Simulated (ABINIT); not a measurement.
The system is LuBi.

```
Bi Lu
1.0
     0.00000    3.10197    3.10197
     3.10197    0.00000    3.10197
     3.10197    3.10197    0.00000
Bi Lu
1 1
Direct
  0.00000 0.00000 0.00000
  0.50000 0.50000 0.50000
```

The cell comes from a database or a generator and needn't be the stable form of this composition.

| Quantity | Value |
| --- | --- |
| Program | ABINIT 10.8.3 (patched build) |
| Task | relaxation of cell and atoms |
| Functional | PBEsol |
| Potentials or basis | PseudoDojo NC SR PBEsol v0.4.1 standard |
| Cutoff | 1361 eV |
| k mesh | 6 × 6 × 6 |
| Occupations | fermi-dirac, width 0.05 eV |
| Spin | no spin polarisation |

At the start: pressure -1.9 GPa; volume 29.85 Å³/atom.

Q: How do energy, volume and symmetry change on relaxing?

A: Over 4 steps the energy falls by 6.2 meV/atom and the volume is 28.84 Å³/atom (-3.4 %); space group Fm-3m (No. 225, to 0.05 Å).

Step by step:
| step | energy change (eV) | largest force (eV/Å) | pressure (GPa) | volume (Å³) |
| --- | --- | --- | --- | --- |
| 1 | 0.0000 | 0.0000 | -1.92 | 59.70 |
| 2 | -0.0039 | 0.0000 | -1.61 | 59.35 |
| 3 | -0.0124 | 0.0000 | 0.07 | 57.62 |
| 4 | -0.0124 | 0.0000 | 0.00 | 57.69 |

Final structure:
```
Bi Lu
1.0
     0.00000    3.06675    3.06675
     3.06675    0.00000    3.06675
     3.06675    3.06675    0.00000
Bi Lu
1 1
Cartesian
  0.0000 0.0000 0.0000
  3.0667 3.0667 3.0667
```

The PBEsol cell relaxation behind this (2 atoms in its input) needed 2.1 min (wall time) on 4 MPI ranks of AMD EPYC 9R45 (Zen 5). The command was `mpirun --bind-to none -np 4 abinit run.abi > log 2>&1`. The host was shared with other jobs, which can slow a run.
